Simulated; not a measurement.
# CaF2 (Fluorite) (Fm-3m): notebook

The runs below take CaF2 (Fluorite) through single point, equation of state, with LDA.

Everything below comes from runs of the program. Logs are shortened: lines on timing, memory, paths and dates and some standing lists are left out, and cuts for length are marked.

## 1. The structure

Symmetry: Fm-3m, No. 225, cubic system. Conventional cell: a = 5.462 Å, b = 5.462 Å, c = 5.462 Å, α = 90.00°, β = 90.00°, γ = 90.00°. Ca (site symmetry m-3m) has 8 F at 2.37 Å as nearest neighbours. F (site symmetry -43m) has 4 Ca at 2.37 Å as nearest neighbours.

## 2. Single point, LDA, 12.76 Å³/atom (volume scaled by 0.94)

input.yaml

```yaml
crystal:
  lattice:
    - [0.0, 2.6752496629, 2.6752496629]
    - [2.6752496629, 0.0, 2.6752496629]
    - [2.6752496629, 2.6752496629, 0.0]
  atoms:
    - { symbol: Ca, position: [0.0, 0.0, 0.0] }
    - { symbol: F, position: [0.75, 0.75, 0.75] }
    - { symbol: F, position: [0.25, 0.25, 0.25] }
kpoints:
  mp_grid: { grid: [8, 8, 8] }
scf:
  occupations: { method: fermi_dirac, width: 0.05 }
hamiltonian:
  xc: lda
  pseudopotentials: { kind: all_electron, lapw: { basis_error: 0.002 } }
output:
  forces: true
  stress: true
  eigenvalues: true
```

Potentials or basis: all-electron LAPW, scalar-relativistic.

Command:

```console
> dft run input.yaml --threads 2 --pin off --max-ram 8192MiB --backend cpu --events-out ev --progress --plain --runs-dir out
```

What it wrote:

```text
Warning: RAYON_NUM_THREADS=2 ignored (pool sized by the plan → 2); use --threads N
LAPW: plane waves up to 8.083 Å⁻¹, error target 2.0e-3 eV per atom; small_component_spin mean_spin; F in spheres of 1.130 Å, 7 of its electrons in bands, Dirac shells []; Ca in spheres of 1.187 Å, 18 of its electrons in bands, Dirac shells [] (how accurate: hamiltonian.pseudopotentials.lapw.basis_error, Limitations)
Engine: dft, x86_64-unknown-linux-gnu
Pseudopotentials: kind: all_electron
Pseudopotential: Ca, LAPW, valence charge 18, lapw/all_electron/scalar/gaussian/Ca, Koelling and Harmon's equation, gaussian nucleus
Pseudopotential: F, LAPW, valence charge 7, lapw/all_electron/scalar/gaussian/F, Koelling and Harmon's equation, gaussian nucleus
Functional definition: SPW92
  exchange = slater_x
  correlation = pw_c
Crystal: 3 atoms, lattice volume = 38.293 Å³
Basis set: ecut = 248.89966104665328 eV, 331 PW (Γ), exchange–correlation at level 2
Bands: 20, of which v1, the nominal top of the filled ones, is band 16 counted from 1 (15 counted from 0)
Symmetry: 48 space group operations
Space group: Fm-3m (ITA 225), of the structure as read, at distance tolerance 3.4e-5 Å
k-points: 29 of 512
Non-local potential: Ca, projectors of the file, none
Non-local potential: F, projectors of the file, none
Initial density: superposition of atomic densities (chi_scale 0.1, normalization cell, long waves kept (reshape's long-wave potential 0.00 eV rms))
Initial wavefunctions: plane waves of lowest kinetic energy (no species holds an atomic orbital)
Functional: x = slater, c = lda
iter 1 solved again at ethr=3.28e-3 eV; its pass at ethr=1.00e-1 eV (dr2=1.05e0 eV) is discarded
SCF iter   1: F=—  HF=-23886.512222 eV  |F-HF|=—  |Δ(HF+E_count)|=         —  Δρ=4.86e-2  dr2=1.05e0  ethr=3.28e-3  ⟨swp⟩=2.0  Hψ=3783  notcnv=0
preconditioner: auto → none  [insulator: Δε(μ)=9.153 eV  Ē_g=19.752 eV  σ=0.050 eV  W_gap=1.00  n_scr=14 (ndim 8)  ℏωp=28.1 eV  f_vac=0.000  D(μ)=0.00/eV (n_scr^D=0)  ε∞_Penn≈3.0]
iter 2 solved again at ethr=1.69e-4 eV; its pass at ethr=3.28e-3 eV (dr2=5.40e-2 eV) is discarded
SCF iter   2: F=—  HF=-23885.569261 eV  |F-HF|=—  |Δ(HF+E_count)|=   9.43e-1  Δρ=9.67e-3  dr2=5.40e-2  ethr=1.69e-4  ⟨swp⟩=2.0  Hψ=3311  notcnv=0
SCF iter   3: F=—  HF=-23885.316957 eV  |F-HF|=—  |Δ(HF+E_count)|=   2.52e-1  Δρ=1.04e-2  dr2=5.28e-2  ethr=1.69e-4  ⟨swp⟩=3.0  Hψ=2091  notcnv=0
SCF iter   4: F=—  HF=-23885.305266 eV  |F-HF|=—  |Δ(HF+E_count)|=   1.17e-2  Δρ=8.44e-4  dr2=4.37e-4  ethr=1.65e-4  ⟨swp⟩=2.0  Hψ=1777  notcnv=0
SCF iter   5: F=—  HF=-23885.305076 eV  |F-HF|=—  |Δ(HF+E_count)|=   1.90e-4  Δρ=2.40e-4  dr2=3.02e-5  ethr=1.37e-6  ⟨swp⟩=2.0  Hψ=1769  notcnv=0
SCF iter   6: F=—  HF=-23885.305051 eV  |F-HF|=—  |Δ(HF+E_count)|=   2.59e-5  Δρ=1.04e-4  dr2=5.29e-6  ethr=9.44e-8  ⟨swp⟩=3.0  Hψ=1869  notcnv=0
SCF iter   7: F=—  HF=-23885.305046 eV  |F-HF|=—  |Δ(HF+E_count)|=   4.70e-6  Δρ=2.82e-5  dr2=3.90e-7  ethr=1.65e-8  ⟨swp⟩=2.0  Hψ=1769  notcnv=0
SCF iter   8: F=-23885.305046 eV  HF=-23885.305046 eV  |F-HF|=9.65e-9  |Δ(HF+E_count)|=   3.39e-7  Δρ=2.98e-6  dr2=4.35e-9  ethr=1.22e-9  ⟨swp⟩=2.1  Hψ=1773  notcnv=0
SCF 1 converged in 8 iterations: F = -23885.305046 eV  dr2 = 4.35e-9
SCF converged after 8 iterations
Free energy (F): -23885.305046 eV
Harris-Foulkes:  -23885.305046 eV  (|F-HF|=9.65e-9)
Internal energy: -23885.305046 eV  (E = F + TS)
E sigma→0 (E₀):  -23885.305046 eV
Fermi energy:    7.552771 eV
--- Per-component energies (eV) ---
  E_band       = -2876.185487
  E_kinetic    = 24002.813457
  E_xc         = -1478.291325
  E_electrostatic = -46409.827178  (all electrons and nuclei)
  E_smearing   = -0.000000  (= −TS)
  E_closure    = 0.000000  (closes the sum)
  E_atoms      = -23866.238824  (free atoms, spherical and without spin; not in F)
  Σ components = -23885.305046   (vs F -23885.305046, Δ=0.00e0)
  Basis errors (estimates in eV, not in F): energy 7.2e-4 per atom: plane waves 7.0e-4 (4.0e-4 summed), levels above the bands 3.7e-66, relativity 5.3e-9, radial functions 2.4e-5, core shells 1.4e-8; eigenvalues (radial functions only) 9.9e-6; not estimated: angular momenta, meshes, grids; target (lapw.basis_error) 2.0e-3; muffin-tin radii F 1.130 Å, Ca 1.187 Å
--- Forces (eV/Å), atoms counted from 1 ---
  atom   1  Ca    -0.00000000     0.00000000     0.00000000
  atom   2  F      0.00000000    -0.00000000    -0.00000000
  atom   3  F     -0.00000000     0.00000000    -0.00000000
  max |Σ_I F_I| component: 9.25e-18 eV/Å
--- Stress (GPa, compression-positive) ---
       -1.337945      -0.000000      -0.000000
       -0.000000      -1.337945       0.000000
       -0.000000       0.000000      -1.337945
  P = ⅓ Tr σ = -1.3379 GPa (-13.379 kbar)
--- Band table (eV; the first three rows and the last of 29) ---
  k-point 0: bands = ["-397.2591", "-318.7112", "-318.7112", "-318.7112", "-31.3810", "-15.8558", "-14.9407", "-12.5626", "-12.5626", "-12.5626", "1.4774", "1.4774", "1.4774", "3.5758", "3.5758", "3.5758", "11.1280", "13.1204", "13.1204", "15.5415"]
  k-point 1: bands = ["-397.2591", "-318.7112", "-318.7112", "-318.7112", "-31.3735", "-15.9086", "-14.9902", "-12.5713", "-12.5713", "-12.4782", "1.5574", "1.5574", "1.6301", "3.3732", "3.4957", "3.4957", "11.5451", "13.1607", "13.1607", "15.3723"]
  k-point 2: bands = ["-397.2591", "-318.7112", "-318.7112", "-318.7112", "-31.3553", "-16.0012", "-15.1492", "-12.5922", "-12.5922", "-12.2642", "1.7651", "1.7651", "1.9899", "2.9524", "3.2953", "3.2953", "12.4695", "13.2546", "13.2546", "15.0934"]
  k-point 28: bands = ["-397.2591", "-318.7112", "-318.7112", "-318.7112", "-31.3124", "-15.8727", "-15.8727", "-12.7149", "-12.1464", "-12.1464", "1.3616", "1.5130", "2.7165", "2.7165", "3.5284", "3.7443", "12.2454", "13.8023", "14.0783", "14.0783"]
```

Run time: 3.4 s. Hardware: 2 threads of Intel Xeon Platinum 8488C (Sapphire Rapids), shared host; peak memory 0.3 GiB.

Results:

| Property | Result |
| --- | --- |
| Free energy | -23885.3050 eV |
| Pressure | -1.3 GPa |
| Band gap on the k mesh | 7.28 eV, indirect (least direct gap 7.55 eV) |

## 3. Single point, LDA, 13.04 Å³/atom (volume scaled by 0.96)

Changes to input.yaml since step 2:

```diff
@@ -2,5 +2,5 @@
   lattice:
-    - [0.0, 2.6752496629, 2.6752496629]
-    - [2.6752496629, 0.0, 2.6752496629]
-    - [2.6752496629, 2.6752496629, 0.0]
+    - [0.0, 2.69409007, 2.69409007]
+    - [2.69409007, 0.0, 2.69409007]
+    - [2.69409007, 2.69409007, 0.0]
   atoms:
```

Potentials or basis: all-electron LAPW, scalar-relativistic.

Command:

```console
> dft run input.yaml --threads 2 --pin off --max-ram 8192MiB --backend cpu --events-out ev --progress --plain --runs-dir out
```

Wall time 3.9 s (2 threads of Intel Xeon Platinum 8488C (Sapphire Rapids), shared host); peak memory 0.31 GiB.

The run converged. Its results:

* Free energy: -23885.2933 eV
* Pressure: -3.2 GPa
* Band gap on the k mesh: 7.15 eV, indirect (least direct gap 7.42 eV)

## 4. Single point, LDA, 13.31 Å³/atom (volume scaled by 0.98)

Changes to input.yaml since step 3:

```diff
@@ -2,5 +2,5 @@
   lattice:
-    - [0.0, 2.69409007, 2.69409007]
-    - [2.69409007, 0.0, 2.69409007]
-    - [2.69409007, 2.69409007, 0.0]
+    - [0.0, 2.7126705887, 2.7126705887]
+    - [2.7126705887, 0.0, 2.7126705887]
+    - [2.7126705887, 2.7126705887, 0.0]
   atoms:
```

Command:

```console
> dft run input.yaml --threads 2 --pin off --max-ram 8192MiB --backend cpu --events-out ev --progress --plain --runs-dir out
```

It took 3.7 s on 2 threads of Intel Xeon Platinum 8488C (Sapphire Rapids), shared host; peak memory 0.31 GiB.

It converged, with:

- Free energy: -23885.2724 eV
- Pressure: -4.9 GPa
- Band gap on the k mesh: 7.03 eV, indirect (least direct gap 7.29 eV)

## 5. Single point, LDA, 13.58 Å³/atom

Changes to input.yaml since step 4:

```diff
@@ -2,5 +2,5 @@
   lattice:
-    - [0.0, 2.7126705887, 2.7126705887]
-    - [2.7126705887, 0.0, 2.7126705887]
-    - [2.7126705887, 2.7126705887, 0.0]
+    - [0.0, 2.731, 2.731]
+    - [2.731, 0.0, 2.731]
+    - [2.731, 2.731, 0.0]
   atoms:
```

Command:

```console
> dft run input.yaml --threads 2 --pin off --max-ram 8192MiB --backend cpu --events-out ev --progress --plain --runs-dir out
```

Run time: 3.7 s. Hardware: 2 threads of Intel Xeon Platinum 8488C (Sapphire Rapids), shared host; peak memory 0.31 GiB.

The run converged. Its results:

```
Free energy            : -23885.2434 eV
Pressure               : -6.4 GPa
Band gap on the k mesh : 6.91 eV, indirect (least direct gap 7.17 eV)
```

## 6. Single point, LDA, 13.85 Å³/atom (volume scaled by 1.02)

Changes to input.yaml since step 5:

```diff
@@ -2,5 +2,5 @@
   lattice:
-    - [0.0, 2.731, 2.731]
-    - [2.731, 0.0, 2.731]
-    - [2.731, 2.731, 0.0]
+    - [0.0, 2.7490866198, 2.7490866198]
+    - [2.7490866198, 0.0, 2.7490866198]
+    - [2.7490866198, 2.7490866198, 0.0]
   atoms:
```

Potentials or basis: all-electron LAPW, scalar-relativistic.

Command:

```console
> dft run input.yaml --threads 2 --pin off --max-ram 8192MiB --backend cpu --events-out ev --progress --plain --runs-dir out
```

Wall time 3.8 s (2 threads of Intel Xeon Platinum 8488C (Sapphire Rapids), shared host); peak memory 0.3 GiB.

It converged, with:

```yaml
Free_energy: -23885.2072 eV
Pressure: -7.8 GPa
Band_gap_on_the_k_mesh: 6.80 eV, indirect (least direct gap 7.05 eV)
```

## 7. Single point, LDA, 14.12 Å³/atom (volume scaled by 1.04)

Changes to input.yaml since step 6:

```diff
@@ -2,5 +2,5 @@
   lattice:
-    - [0.0, 2.7490866198, 2.7490866198]
-    - [2.7490866198, 0.0, 2.7490866198]
-    - [2.7490866198, 2.7490866198, 0.0]
+    - [0.0, 2.7669383318, 2.7669383318]
+    - [2.7669383318, 0.0, 2.7669383318]
+    - [2.7669383318, 2.7669383318, 0.0]
   atoms:
```

Command:

```console
> dft run input.yaml --threads 2 --pin off --max-ram 8192MiB --backend cpu --events-out ev --progress --plain --runs-dir out
```

Wall time 3.4 s (2 threads of Intel Xeon Platinum 8488C (Sapphire Rapids), shared host); peak memory 0.3 GiB.

Results (log left out):

- Free energy: -23885.1647 eV
- Pressure: -9.0 GPa
- Band gap on the k mesh: 6.69 eV, indirect (least direct gap 6.94 eV)

## 8. Single point, LDA, 14.39 Å³/atom (volume scaled by 1.06)

Changes to input.yaml since step 7:

```diff
@@ -2,5 +2,5 @@
   lattice:
-    - [0.0, 2.7669383318, 2.7669383318]
-    - [2.7669383318, 0.0, 2.7669383318]
-    - [2.7669383318, 2.7669383318, 0.0]
+    - [0.0, 2.784562618, 2.784562618]
+    - [2.784562618, 0.0, 2.784562618]
+    - [2.784562618, 2.784562618, 0.0]
   atoms:
```

Command:

```console
> dft run input.yaml --threads 2 --pin off --max-ram 8192MiB --backend cpu --events-out ev --progress --plain --runs-dir out
```

It took 2.8 s on 2 threads of Intel Xeon Platinum 8488C (Sapphire Rapids), shared host; peak memory 0.31 GiB.

Results (log left out):

```
Free energy            : -23885.1164 eV
Pressure               : -10.0 GPa
Band gap on the k mesh : 6.58 eV, indirect (least direct gap 6.83 eV)
```

## 9. Equation of state, LDA

Potentials or basis: all-electron LAPW, scalar-relativistic.

No new run: the results of the series are fitted here.

Results:

```
Equilibrium volume : 12.59 Å³/atom (rough: see the caveat)
Bulk modulus       : 102 GPa (rough)
```

Energy against volume, from the lowest point:
| volume (Å³/atom) | energy (meV/atom) |
| --- | --- |
| 12.764 | 0.00 |
| 13.036 | 3.91 |
| 13.308 | 10.87 |
| 13.579 | 20.54 |
| 13.851 | 32.60 |
| 14.122 | 46.80 |
| 14.394 | 62.87 |

Caveat: the minimum lies near or beyond the end of the volumes run.
